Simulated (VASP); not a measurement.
# AlCu3 (Fm-3m) in VASP: equation of state, part 2 of 2

VASP 6.6.1. The steps go on from the part before.

### 4 Equation of state, PBE, 11.80 Å³/atom (volume scaled by 0.98)

File INCAR:

```
SYSTEM = AlCu3
ALGO = Normal
EDIFF = 1E-7
ENCUT = 520
GGA = PE
ISIF = 2
ISMEAR = -1
LASPH = .True.
LCHARG = .False.
LREAL = .False.
LWAVE = .False.
NBANDS = 26
NELM = 100
PREC = Accurate
SIGMA = 0.05
```

File KPOINTS:

```
k-points
0
Gamma
  8 8 8
  0 0 0
```

File POSCAR:

```
AlCu3
1.0
    0.0000000000      2.8686277799      2.8686277799
    2.8686277799      0.0000000000      2.8686277799
    2.8686277799      2.8686277799      0.0000000000
Cu Al
3 1
Direct
    0.7500000000      0.7500000000      0.7500000000
    0.2500000000      0.2500000000      0.2500000000
    0.5000000000      0.5000000000      0.5000000000
    0.0000000000      0.0000000000      0.0000000000
```

Potentials or basis: VASP PAW PBE potentials, release 64 (Cu, Al).

The run is started by

```
$ cat potpaw_PBE.64/Cu/POTCAR potpaw_PBE.64/Al/POTCAR > POTCAR
$ mpirun -np 1 vasp_std > vasp.out
```

OUTCAR:

```text
SYSTEM = AlCu3
   EDIFF = 1E-7
   ENCUT = 520
   GGA = PE
   ISIF = 2
   ISMEAR = -1
   LASPH = .True.
   LREAL = .False.
   NELM = 100
   PREC = Accurate

 ion  position               nearest neighbor table
   1  0.750  0.750  0.750-   3 2.48   3 2.48   3 2.48   4 2.48   4 2.48   4 2.48   4 2.48   3 2.48

   2  0.250  0.250  0.250-   4 2.48   4 2.48   4 2.48   3 2.48   3 2.48   3 2.48   4 2.48   3 2.48

   3  0.500  0.500  0.500-   2 2.48   2 2.48   2 2.48   1 2.48   1 2.48   1 2.48   2 2.48   1 2.48
                             4 2.87   4 2.87   4 2.87   4 2.87   4 2.87   4 2.87
   4  0.000  0.000  0.000-   1 2.48   1 2.48   1 2.48   2 2.48   2 2.48   2 2.48   2 2.48   1 2.48
                             3 2.87   3 2.87   3 2.87   3 2.87   3 2.87   3 2.87

  LATTYP: Found a face centered cubic cell.
 ALAT       =     5.7372555598

  Lattice vectors:

 A1 = (   0.0000000000,   2.8686277799,   2.8686277799)
 A2 = (   2.8686277799,   0.0000000000,   2.8686277799)
 A3 = (   2.8686277799,   2.8686277799,   0.0000000000)

Analysis of symmetry for initial positions (statically):
[... 180 lines left out ...]

 E-fermi :   8.9467     XC(G=0): -12.4329

 val. band max:        8.8330240296   @ k =   0.3750   0.2500   0.0000
 cond. band min:       9.0782829967   @ k =   0.2500   0.1250   0.0000
 fundamental gap:      0.2452589671
 Fermi energy:         8.9467191469

 k-point     1 :       0.0000    0.0000    0.0000
  band No.  band energies     occupation
      1      -1.8192      2.00000
      2       4.1194      2.00000
      3       4.1194      2.00000
      4       4.2178      2.00000
      5       4.2178      2.00000
      6       4.2178      2.00000
[... 830 lines left out ...]
     25      21.8948      0.00000
     26      21.8948      0.00000

------------------------ aborting loop because EDIFF is reached ----------------------------------------

  FORCE on cell =-STRESS in cart. coord.  units (eV):
  Direction    XX          YY          ZZ          XY          YZ          ZX
  --------------------------------------------------------------------------------------
  -------------------------------------------------------------------------------------
  Total        2.8822304      2.8822304      2.8822304      0.0000000      0.0000000     -0.0000000
  in kB       97.8107711     97.8107711     97.8107711      0.0000000      0.0000000     -0.0000000
  external PRESSURE =      97.8107711 kB  Pullay stress =       0.0000000 kB

 VOLUME and BASIS-vectors are now :
 -----------------------------------------------------------------------------
  energy-cutoff  :      520.00
  volume of cell :       47.21
      direct lattice vectors                 reciprocal lattice vectors
     0.000000000  2.868627780  2.868627780    -0.174299365  0.174299365  0.174299365
     2.868627780  0.000000000  2.868627780     0.174299365 -0.174299365  0.174299365
     2.868627780  2.868627780  0.000000000     0.174299365  0.174299365 -0.174299365

 POSITION                                       TOTAL-FORCE (eV/Angst)
 -----------------------------------------------------------------------------------
      4.30294      4.30294      4.30294         0.000000      0.000000      0.000000
      1.43431      1.43431      1.43431        -0.000000     -0.000000     -0.000000
      2.86863      2.86863      2.86863         0.000000     -0.000000      0.000000
      0.00000      0.00000      0.00000         0.000000     -0.000000      0.000000
 -----------------------------------------------------------------------------------
    total drift:                                0.000000     -0.000000      0.000000

  FREE ENERGIE OF THE ION-ELECTRON SYSTEM (eV)
  ---------------------------------------------------
  free  energy   TOTEN  =       -15.5238619407 eV

  energy  without entropy=      -15.5204900332  energy(sigma->0) =      -15.52217599
```

OSZICAR:

```text
N       E                     dE             d eps       ncg     rms          rms(c)
DAV:   1     0.255097334650E+03    0.25510E+03   -0.15823E+04  1580   0.218E+03
DAV:   2    -0.341009004450E+00   -0.25544E+03   -0.24419E+03  1508   0.353E+02
DAV:   3    -0.191724675343E+02   -0.18831E+02   -0.17766E+02  1780   0.135E+02
DAV:   4    -0.195810827652E+02   -0.40862E+00   -0.40746E+00  2234   0.224E+01
DAV:   5    -0.195866977283E+02   -0.56150E-02   -0.56143E-02  2326   0.220E+00    0.164E+01
DAV:   6    -0.180450231727E+02    0.15417E+01   -0.39373E+01  1794   0.152E+02    0.101E+01
DAV:   7    -0.155618883080E+02    0.24831E+01   -0.91896E+00  1836   0.712E+01    0.932E-01
DAV:   8    -0.155519542538E+02    0.99341E-02   -0.37023E-01  2210   0.109E+01    0.125E+00
DAV:   9    -0.155326043377E+02    0.19350E-01   -0.40824E-02  1928   0.102E+01    0.723E-01
DAV:  10    -0.155235332025E+02    0.90711E-02   -0.21442E-02  1914   0.538E+00    0.753E-02
DAV:  11    -0.155238808538E+02   -0.34765E-03   -0.48178E-03  1996   0.827E-01    0.574E-02
DAV:  12    -0.155238636189E+02    0.17235E-04   -0.39344E-04  1732   0.412E-01    0.173E-02
DAV:  13    -0.155238739019E+02   -0.10283E-04   -0.79423E-05  1828   0.223E-01    0.250E-02
DAV:  14    -0.155238620457E+02    0.11856E-04   -0.20960E-05  1808   0.137E-01    0.561E-03
DAV:  15    -0.155238619244E+02    0.12125E-06   -0.36097E-06  2054   0.257E-02    0.274E-03
DAV:  16    -0.155238619407E+02   -0.16233E-07   -0.62104E-08   898   0.311E-03
   1 F= -.15523862E+02 E0= -.15522176E+02  d E =-.337191E-02
```

It took 20 s on 1 thread of Intel Xeon 6975P-C (Granite Rapids), shared host; peak memory 0.18 GiB.

What came out:

- Free energy: -15.5239 eV
- Pressure: 9.8 GPa
- Band gap on the k mesh: none (metal or under the smearing width)

### 5 Equation of state, PBE, 12.28 Å³/atom (volume scaled by 1.02)

File INCAR:

```
PREC = Accurate
ENCUT = 520
EDIFF = 1E-7
ISMEAR = -1
SIGMA = 0.05
LREAL = F
LASPH = T
NELM = 60
ALGO = Normal
ISIF = 2
LWAVE = F
LCHARG = F
GGA = PE
NBANDS = 26
```

File KPOINTS:

```
Automatic mesh
0
Gamma
  8 8 8
```

File POSCAR:

```
AlCu3
1.0
    0.0000000000      2.9071374460      2.9071374460
    2.9071374460      0.0000000000      2.9071374460
    2.9071374460      2.9071374460      0.0000000000
Cu Al
3 1
Direct
    0.7500000000      0.7500000000      0.7500000000
    0.2500000000      0.2500000000      0.2500000000
    0.5000000000      0.5000000000      0.5000000000
    0.0000000000      0.0000000000      0.0000000000
```

The run is started by

```
$ cat potpaw_PBE.64/Cu/POTCAR potpaw_PBE.64/Al/POTCAR > POTCAR
$ mpirun -np 1 vasp_std > vasp.out
```

It took 16 s on 1 thread of Intel Xeon 6975P-C (Granite Rapids), shared host; peak memory 0.18 GiB.

Results (log left out):

* Free energy: -15.6004 eV
* Pressure: 3.6 GPa
* Band gap on the k mesh: none (metal or under the smearing width)

### 6 Equation of state, PBE, 12.53 Å³/atom (volume scaled by 1.04)

File INCAR:

```
PREC = Accurate
ENCUT = 520
EDIFF = 1E-7
ISMEAR = -1
SIGMA = 0.05
LREAL = False
LASPH = True
NELM = 60
ALGO = Normal
ISIF = 2
LWAVE = False
LCHARG = False
GGA = PE
NBANDS = 26
```

File KPOINTS:

```
regular mesh
0
Gamma
  8 8 8
```

File POSCAR:

```
AlCu3
1.0
    0.0000000000      2.9260154908      2.9260154908
    2.9260154908      0.0000000000      2.9260154908
    2.9260154908      2.9260154908      0.0000000000
Cu Al
3 1
Direct
    0.7500000000      0.7500000000      0.7500000000
    0.2500000000      0.2500000000      0.2500000000
    0.5000000000      0.5000000000      0.5000000000
    0.0000000000      0.0000000000      0.0000000000
```

Potentials or basis: VASP PAW PBE potentials, release 64 (Cu, Al).

The run is started by

```
$ cat potpaw_PBE.64/Cu/POTCAR potpaw_PBE.64/Al/POTCAR > POTCAR
$ mpirun -np 1 vasp_std > vasp.out
```

It took 18 s on 1 thread of Intel Xeon 6975P-C (Granite Rapids), shared host; peak memory 0.18 GiB.

The run converged. Its results:

```
Free energy            : -15.6117 eV
Pressure               : 0.5 GPa
Band gap on the k mesh : none (metal or under the smearing width)
```

### 7 Equation of state, PBE, 12.77 Å³/atom (volume scaled by 1.06)

File INCAR:

```
SYSTEM = AlCu3
ALGO     = Normal         ! electronic algorithm
EDIFF    = 1E-7           ! SCF threshold, eV
ENCUT    = 520            ! plane-wave cutoff, eV
GGA      = PE             ! functional
ISIF     = 2              ! what is computed and relaxed
ISMEAR   = -1             ! smearing method
LASPH    = .True.         ! aspherical terms in the spheres
LCHARG   = .False.        ! write CHGCAR
LREAL    = .False.        ! projectors in reciprocal space
LWAVE    = .False.        ! write WAVECAR
NBANDS   = 26             ! bands
NELM     = 100            ! most SCF steps
PREC     = Accurate       ! precision mode
SIGMA    = 0.05           ! smearing width, eV
```

File KPOINTS:

```
k-points
0
Gamma
  8 8 8
  0 0 0
```

File POSCAR:

```
AlCu3
1.0
    0.0000000000      2.9446530347      2.9446530347
    2.9446530347      0.0000000000      2.9446530347
    2.9446530347      2.9446530347      0.0000000000
Cu Al
3 1
Direct
    0.7500000000      0.7500000000      0.7500000000
    0.2500000000      0.2500000000      0.2500000000
    0.5000000000      0.5000000000      0.5000000000
    0.0000000000      0.0000000000      0.0000000000
```

The run is started by

```
$ cat potpaw_PBE.64/Cu/POTCAR potpaw_PBE.64/Al/POTCAR > POTCAR
$ mpirun -np 1 vasp_std > vasp.out
```

Run time: 16 s. Hardware: 1 thread of Intel Xeon 6975P-C (Granite Rapids), shared host; peak memory 0.18 GiB.

It converged, with:

- Free energy: -15.6076 eV
- Pressure: -2.0 GPa
- Band gap on the k mesh: none (metal or under the smearing width)

### 8 Equation of state, PBE

This step only gathers the single runs of the series.

Results:

```yaml
Equilibrium_volume: 12.58 Å³/atom
Bulk_modulus: 131 GPa
Pressure_derivative_of_the_bulk_modulus: 4.7
```

Energy against volume, from the lowest point:
| volume (Å³/atom) | energy (meV/atom) |
| --- | --- |
| 11.321 | 62.71 |
| 11.562 | 39.33 |
| 11.803 | 21.97 |
| 12.044 | 9.99 |
| 12.285 | 2.83 |
| 12.526 | 0.00 |
| 12.767 | 1.04 |
